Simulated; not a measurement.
# TiPt (Pm-3m): further runs

The runs below take TiPt through single point, equation of state, with LDA.

Program: an electronic-structure code. These are calculated values, not measurements. Logs are shortened: lines on timing, memory, paths and dates and some standing lists are left out, and cuts for length are marked.

### 1 The crystal as given

Symmetry: Pm-3m, No. 221, cubic system. Conventional cell: a = 3.192 Å, b = 3.192 Å, c = 3.192 Å, α = 90.00°, β = 90.00°, γ = 90.00°. Pt (site symmetry m-3m) is surrounded by 8 Ti at 2.76 Å. Ti (site symmetry m-3m) is surrounded by 8 Pt at 2.76 Å.

### 2 Single point, LDA, 15.29 Å³/atom (volume scaled by 0.94)

The input, input.yaml:

```yaml
crystal:
  lattice:
    - [3.126838859, 0.0, 0.0]
    - [0.0, 3.126838859, 0.0]
    - [0.0, 0.0, 3.126838859]
  atoms:
    - { symbol: Pt, position: [0.0, 0.0, 0.0] }
    - { symbol: Ti, position: [0.5, 0.5, 0.5] }
kpoints:
  mp_grid: { grid: [8, 8, 8] }
scf:
  occupations: { method: fermi_dirac, width: 0.05 }
hamiltonian:
  xc: lda
  pseudopotentials: { kind: all_electron, lapw: { basis_error: 0.001 } }
output:
  forces: true
  stress: true
  eigenvalues: true
```

Potentials or basis: all-electron LAPW, scalar-relativistic.

Run with:

```
> dft run input.yaml --threads 1 --pin off --max-ram 3072MiB --backend cpu --events-out ev --progress --plain --runs-dir out
```

What it wrote:

```text
Warning: RAYON_NUM_THREADS=1 ignored (pool sized by the plan → 1); use --threads N
LAPW: plane waves up to 8.349 Å⁻¹, error target 1.0e-3 eV per atom; small_component_spin mean_spin; Ti in spheres of 1.311 Å, 12 of its electrons in bands, Dirac shells []; Pt in spheres of 1.397 Å, 42 of its electrons in bands, Dirac shells [] (how accurate: hamiltonian.pseudopotentials.lapw.basis_error, Limitations)
Engine: dft, x86_64-unknown-linux-gnu
Pseudopotentials: kind: all_electron
Pseudopotential: Pt, LAPW, valence charge 42, lapw/all_electron/scalar/gaussian/Pt, Koelling and Harmon's equation, gaussian nucleus
Pseudopotential: Ti, LAPW, valence charge 12, lapw/all_electron/scalar/gaussian/Ti, Koelling and Harmon's equation, gaussian nucleus
Functional definition: SPW92
  exchange = slater_x
  correlation = pw_c
Crystal: 2 atoms, lattice volume = 30.571 Å³
Basis set: ecut = 265.5798860499818 eV, 305 PW (Γ), exchange–correlation at level 2
Bands: 33, of which v1, the nominal top of the filled ones, is band 27 counted from 1 (26 counted from 0)
Symmetry: 48 space group operations
Space group: Pm-3m (ITA 221), of the structure as read, at distance tolerance 3.1e-5 Å
k-points: 35 of 512
Non-local potential: Pt, projectors of the file, none
Non-local potential: Ti, projectors of the file, none
Initial density: superposition of atomic densities (chi_scale 0.1, normalization cell, long waves kept (reshape's long-wave potential 0.00 eV rms))
Initial wavefunctions: plane waves of lowest kinetic energy (no species holds an atomic orbital)
Functional: x = slater, c = lda
iter 1 solved again at ethr=2.12e-3 eV; its pass at ethr=1.00e-1 eV (dr2=1.14e0 eV) is discarded
SCF iter   1: F=—  HF=-523866.235295 eV  |F-HF|=—  |Δ(HF+E_count)|=         —  Δρ=5.37e-2  dr2=1.14e0  ethr=2.12e-3  ⟨swp⟩=2.0  Hψ=7462  notcnv=0
preconditioner: auto → Kerker (q_TF=auto, 3.000 Å⁻¹)  [metal: Δε(μ)=0.024 eV  Ē_g=6.727 eV  σ=0.050 eV  W_gap=0.12  n_scr=18 (ndim 8)  ℏωp=25.1 eV  f_vac=0.000  D(μ)=3.30/eV (n_scr^D=32)]
SCF iter   2: F=—  HF=-523866.475369 eV  |F-HF|=—  |Δ(HF+E_count)|=   2.40e-1  Δρ=6.32e-2  dr2=2.20e0  ethr=2.12e-3  ⟨swp⟩=2.8  Hψ=3472  notcnv=0
preconditioner: auto → Resta (q_TF=auto, 3.000 Å⁻¹)  ε∞=10.7  [insulator: Δε(μ)=0.115 eV  Ē_g=8.059 eV  σ=0.050 eV  W_gap=0.52  n_scr=18 (ndim 8)  ℏωp=25.1 eV  f_vac=0.000  D(μ)=1.12/eV (n_scr^D=6)  ε∞_Penn≈10.7]
iter 3 solved again at ethr=1.61e-4 eV; its pass at ethr=2.12e-3 eV (dr2=8.68e-2 eV) is discarded
SCF iter   3: F=—  HF=-523865.171793 eV  |F-HF|=—  |Δ(HF+E_count)|=    1.30e0  Δρ=1.43e-2  dr2=8.67e-2  ethr=1.61e-4  ⟨swp⟩=2.0  Hψ=5847  notcnv=0
SCF iter   4: F=—  HF=-523865.142231 eV  |F-HF|=—  |Δ(HF+E_count)|=         —  Δρ=5.66e-3  dr2=9.32e-3  ethr=1.61e-4  ⟨swp⟩=2.0  Hψ=3608  notcnv=0
the basis was enlarged: its passes take 122.0 KiB over the memory plan, 1 of 1 planned eigensolver slots
SCF iter   5: F=—  HF=-523865.144369 eV  |F-HF|=—  |Δ(HF+E_count)|=   2.14e-3  Δρ=5.33e-3  dr2=1.46e-2  ethr=1.73e-5  ⟨swp⟩=2.0  Hψ=3437  notcnv=0
SCF iter   6: F=—  HF=-523865.141280 eV  |F-HF|=—  |Δ(HF+E_count)|=   3.09e-3  Δρ=3.75e-3  dr2=7.48e-3  ethr=1.73e-5  ⟨swp⟩=2.0  Hψ=3346  notcnv=0
SCF iter   7: F=—  HF=-523865.139456 eV  |F-HF|=—  |Δ(HF+E_count)|=   1.82e-3  Δρ=1.46e-3  dr2=1.17e-3  ethr=1.38e-5  ⟨swp⟩=2.0  Hψ=3286  notcnv=0
SCF iter   8: F=—  HF=-523865.139134 eV  |F-HF|=—  |Δ(HF+E_count)|=   3.22e-4  Δρ=2.11e-4  dr2=2.32e-5  ethr=2.16e-6  ⟨swp⟩=2.0  Hψ=3431  notcnv=0
SCF iter   9: F=—  HF=-523865.139132 eV  |F-HF|=—  |Δ(HF+E_count)|=   2.72e-6  Δρ=1.22e-4  dr2=8.88e-6  ethr=4.30e-8  ⟨swp⟩=2.0  Hψ=3431  notcnv=0
SCF iter  10: F=—  HF=-523865.139129 eV  |F-HF|=—  |Δ(HF+E_count)|=   2.27e-6  Δρ=1.12e-5  dr2=2.64e-8  ethr=1.64e-8  ⟨swp⟩=2.0  Hψ=3431  notcnv=0
SCF iter  11: F=-523865.139129 eV  HF=-523865.139129 eV  |F-HF|=3.09e-9  |Δ(HF+E_count)|=   1.02e-8  Δρ=3.03e-6  dr2=3.66e-9  ethr=4.88e-11  ⟨swp⟩=2.1  Hψ=3436  notcnv=0
SCF 1 converged in 11 iterations: F = -523865.139129 eV  dr2 = 3.66e-9
SCF converged after 11 iterations
Free energy (F): -523865.139129 eV
Harris-Foulkes:  -523865.139129 eV  (|F-HF|=3.09e-9)
Internal energy: -523865.111636 eV  (E = F + TS)
E sigma→0 (E₀):  -523865.125383 eV
Entropy (-TS):   -0.027494 eV (-13.747 meV/atom)
Fermi energy:    22.403251 eV
--- Per-component energies (eV) ---
  E_band       = -3656.636693
  E_kinetic    = 591814.526025
  E_xc         = -10512.164813
  E_electrostatic = -1105167.472848  (all electrons and nuclei)
  E_smearing   = -0.027494  (= −TS)
  E_closure    = 0.000000  (closes the sum)
  E_atoms      = -523848.492286  (free atoms, spherical and without spin; not in F)
  Σ components = -523865.139129   (vs F -523865.139129, Δ=0.00e0)
  Basis errors (estimates in eV, not in F): energy 2.0e-4 per atom: plane waves 1.8e-4 (9.2e-5 summed), levels above the bands 1.6e-68, relativity 7.4e-9, radial functions 2.2e-5, core shells 4.4e-7; eigenvalues (radial functions only) 2.2e-6; not estimated: angular momenta, meshes, grids; target (lapw.basis_error) 1.0e-3; muffin-tin radii Ti 1.311 Å, Pt 1.397 Å
--- Forces (eV/Å), atoms counted from 1 ---
  atom   1  Pt    -0.00000000    -0.00000000     0.00000000
  atom   2  Ti    -0.00000000    -0.00000000     0.00000000
  max |Σ_I F_I| component: 1.89e-29 eV/Å
--- Stress (GPa, compression-positive) ---
       -2.349980       0.000000       0.000000
        0.000000      -2.349980       0.000000
        0.000000       0.000000      -2.349980
  P = ⅓ Tr σ = -2.3500 GPa (-23.500 kbar)
--- Band table (eV; the first three rows and the last of 35) ---
  k-point 0: bands = ["-281.0295", "-281.0295", "-281.0295", "-281.0147", "-281.0147", "-76.6675", "-45.2508", "-45.2393", "-45.2393", "-45.2393", "-45.2304", "-45.2304", "-45.2304", "-34.5104", "-30.7687", "-30.7687", "-30.7687", "-10.9793", "-10.9793", "-10.9793", "13.3853", "16.3635", "16.3635", "19.2259", "19.2259", "19.2259", "23.0682", "23.0682", "24.8105", "24.8105", "24.8105", "30.1396", "30.1396"]
  k-point 1: bands = ["-281.0295", "-281.0295", "-281.0295", "-281.0147", "-281.0147", "-76.6673", "-45.2508", "-45.2393", "-45.2393", "-45.2393", "-45.2304", "-45.2303", "-45.2303", "-34.5090", "-30.7763", "-30.7678", "-30.7678", "-11.0108", "-10.9783", "-10.9783", "13.6956", "16.4863", "16.5731", "19.1604", "19.1604", "19.3024", "22.8285", "23.1437", "24.3173", "24.3173", "24.6781", "28.9139", "31.0213"]
  k-point 2: bands = ["-281.0295", "-281.0295", "-281.0295", "-281.0147", "-281.0147", "-76.6666", "-45.2508", "-45.2393", "-45.2393", "-45.2393", "-45.2306", "-45.2303", "-45.2303", "-34.5056", "-30.7945", "-30.7656", "-30.7656", "-11.0861", "-10.9759", "-10.9759", "14.5402", "16.8207", "17.1377", "19.0091", "19.0091", "19.5020", "22.2192", "23.1906", "23.4400", "23.4400", "24.3451", "26.7573", "33.0351"]
  k-point 34: bands = ["-281.0295", "-281.0295", "-281.0295", "-281.0147", "-281.0147", "-76.6623", "-45.2509", "-45.2391", "-45.2391", "-45.2391", "-45.2307", "-45.2307", "-45.2307", "-34.4555", "-30.8211", "-30.8211", "-30.8211", "-11.1442", "-11.1442", "-11.1442", "17.4073", "17.4073", "17.4073", "20.2764", "20.2764", "20.2764", "20.9351", "20.9351", "24.7588", "24.7588", "26.5192", "31.0182", "31.0182"]
```

Wall time 36 s (1 thread of Intel Xeon at 2.50GHz (Skylake/Cascade Lake), shared host); peak memory 0.34 GiB.

Results:

* Free energy: -523865.1391 eV
* Pressure: -2.3 GPa
* Band gap on the k mesh: none (metal or under the smearing width)

### 3 Single point, LDA, 15.61 Å³/atom (volume scaled by 0.96)

input.yaml: that of step 2 with these lines changed.

```diff
@@ -2,5 +2,5 @@
   lattice:
-    - [3.126838859, 0.0, 0.0]
-    - [0.0, 3.126838859, 0.0]
-    - [0.0, 0.0, 3.126838859]
+    - [3.1488595765, 0.0, 0.0]
+    - [0.0, 3.1488595765, 0.0]
+    - [0.0, 0.0, 3.1488595765]
   atoms:
```

Potentials or basis: all-electron LAPW, scalar-relativistic.

Run with:

```
> dft run input.yaml --threads 1 --pin off --max-ram 3072MiB --backend cpu --events-out ev --progress --plain --runs-dir out
```

Wall time 34 s (1 thread of Intel Xeon at 2.50GHz (Skylake/Cascade Lake), shared host); peak memory 0.34 GiB.

The run converged. Its results:

| Property | Result |
| --- | --- |
| Free energy | -523865.1211 eV |
| Pressure | -6.5 GPa |
| Band gap on the k mesh | none (metal or under the smearing width) |

### 4 Single point, LDA, 15.94 Å³/atom (volume scaled by 0.98)

input.yaml: that of step 3 with these lines changed.

```diff
@@ -2,5 +2,5 @@
   lattice:
-    - [3.1488595765, 0.0, 0.0]
-    - [0.0, 3.1488595765, 0.0]
-    - [0.0, 0.0, 3.1488595765]
+    - [3.1705765357, 0.0, 0.0]
+    - [0.0, 3.1705765357, 0.0]
+    - [0.0, 0.0, 3.1705765357]
   atoms:
```

Run with:

```
> dft run input.yaml --threads 1 --pin off --max-ram 3072MiB --backend cpu --events-out ev --progress --plain --runs-dir out
```

Run time: 43 s. Hardware: 1 thread of Intel Xeon at 2.50GHz (Skylake/Cascade Lake), shared host; peak memory 0.34 GiB.

It converged, with:

- Free energy: -523865.0873 eV
- Pressure: -10.1 GPa
- Band gap on the k mesh: none (metal or under the smearing width)

### 5 Single point, LDA, 16.26 Å³/atom

input.yaml: that of step 4 with these lines changed.

```diff
@@ -2,5 +2,5 @@
   lattice:
-    - [3.1705765357, 0.0, 0.0]
-    - [0.0, 3.1705765357, 0.0]
-    - [0.0, 0.0, 3.1705765357]
+    - [3.192, 0.0, 0.0]
+    - [0.0, 3.192, 0.0]
+    - [0.0, 0.0, 3.192]
   atoms:
```

Run with:

```
> dft run input.yaml --threads 1 --pin off --max-ram 3072MiB --backend cpu --events-out ev --progress --plain --runs-dir out
```

It took 43 s on 1 thread of Intel Xeon at 2.50GHz (Skylake/Cascade Lake), shared host; peak memory 0.34 GiB.

It converged, with:

- Free energy: -523865.0396 eV
- Pressure: -13.3 GPa
- Band gap on the k mesh: none (metal or under the smearing width)

### 6 Single point, LDA, 16.59 Å³/atom (volume scaled by 1.02)

input.yaml: that of step 5 with these lines changed.

```diff
@@ -2,5 +2,5 @@
   lattice:
-    - [3.192, 0.0, 0.0]
-    - [0.0, 3.192, 0.0]
-    - [0.0, 0.0, 3.192]
+    - [3.2131396889, 0.0, 0.0]
+    - [0.0, 3.2131396889, 0.0]
+    - [0.0, 0.0, 3.2131396889]
   atoms:
```

Potentials or basis: all-electron LAPW, scalar-relativistic.

Run with:

```
> dft run input.yaml --threads 1 --pin off --max-ram 3072MiB --backend cpu --events-out ev --progress --plain --runs-dir out
```

Run time: 36 s. Hardware: 1 thread of Intel Xeon at 2.50GHz (Skylake/Cascade Lake), shared host; peak memory 0.34 GiB.

It converged, with:

```yaml
Free_energy: -523864.9795 eV
Pressure: -16.2 GPa
Band_gap_on_the_k_mesh: none (metal or under the smearing width)
```

### 7 Single point, LDA, 16.91 Å³/atom (volume scaled by 1.04)

input.yaml: that of step 6 with these lines changed.

```diff
@@ -2,5 +2,5 @@
   lattice:
-    - [3.2131396889, 0.0, 0.0]
-    - [0.0, 3.2131396889, 0.0]
-    - [0.0, 0.0, 3.2131396889]
+    - [3.234004817, 0.0, 0.0]
+    - [0.0, 3.234004817, 0.0]
+    - [0.0, 0.0, 3.234004817]
   atoms:
```

Run with:

```
> dft run input.yaml --threads 1 --pin off --max-ram 3072MiB --backend cpu --events-out ev --progress --plain --runs-dir out
```

Run time: 40 s. Hardware: 1 thread of Intel Xeon at 2.50GHz (Skylake/Cascade Lake), shared host; peak memory 0.34 GiB.

It converged, with:

```
Free energy            : -523864.9084 eV
Pressure               : -18.7 GPa
Band gap on the k mesh : none (metal or under the smearing width)
```

### 8 Single point, LDA, 17.24 Å³/atom (volume scaled by 1.06)

input.yaml: that of step 7 with these lines changed.

```diff
@@ -2,5 +2,5 @@
   lattice:
-    - [3.234004817, 0.0, 0.0]
-    - [0.0, 3.234004817, 0.0]
-    - [0.0, 0.0, 3.234004817]
+    - [3.2546041292, 0.0, 0.0]
+    - [0.0, 3.2546041292, 0.0]
+    - [0.0, 0.0, 3.2546041292]
   atoms:
```

Run with:

```
> dft run input.yaml --threads 1 --pin off --max-ram 3072MiB --backend cpu --events-out ev --progress --plain --runs-dir out
```

It took 40 s on 1 thread of Intel Xeon at 2.50GHz (Skylake/Cascade Lake), shared host; peak memory 0.34 GiB.

The run converged. Its results:

- Free energy: -523864.8277 eV
- Pressure: -21.0 GPa
- Band gap on the k mesh: none (metal or under the smearing width)

### 9 Equation of state, LDA

Potentials or basis: all-electron LAPW, scalar-relativistic.

No new run: the results of the series are fitted here.

What came out:

| Item | Value |
| --- | --- |
| Equilibrium volume | 15.12 Å³/atom (rough: see the caveat) |
| Bulk modulus | 216 GPa (rough) |

Energy against volume, from the lowest point:
| volume (Å³/atom) | energy (meV/atom) |
| --- | --- |
| 15.286 | 0.00 |
| 15.611 | 9.02 |
| 15.936 | 25.91 |
| 16.261 | 49.77 |
| 16.587 | 79.83 |
| 16.912 | 115.36 |
| 17.237 | 155.74 |

Caveat: the minimum lies near or beyond the end of the volumes run. The run has no spin-orbit coupling, so splittings on Pt are missing.
